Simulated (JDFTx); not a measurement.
KI: equation of state with LDA

KI:

```
I K
1.0
     0.00000    3.53277    3.53277
     3.53277    0.00000    3.53277
     3.53277    3.53277    0.00000
I K
1 1
Direct
  0.50000 0.50000 0.50000
  0.00000 0.00000 0.00000
```

```json
{"Program": "JDFTx 1.7.0 (patched build)", "Task": "equation of state", "Functional": "LDA", "Potentials or basis": "PseudoDojo-SR-LDA-0.4.1-standard with smoothed tails", "Cutoff": "980 eV", "Density cutoff": "7837 eV", "k mesh": "7 × 7 × 7", "Occupations": "fermi-dirac, width 0.05 eV", "Spin": "no spin polarisation"}
```

The equilibrium volume is 39.61 Å³/atom (rough: see the caveat). The bulk modulus is 16.0 GPa (rough).

Energy against volume, from the lowest point:
| volume (Å³/atom) | energy (meV/atom) |
| --- | --- |
| 41.445 | 0.00 |
| 42.327 | 4.28 |
| 43.209 | 9.86 |
| 44.091 | 16.57 |
| 44.973 | 24.28 |
| 45.854 | 32.84 |
| 46.736 | 42.15 |

Caveat: the minimum lies near or beyond the end of the volumes run. The run has no spin-orbit coupling, so splittings on I are missing.
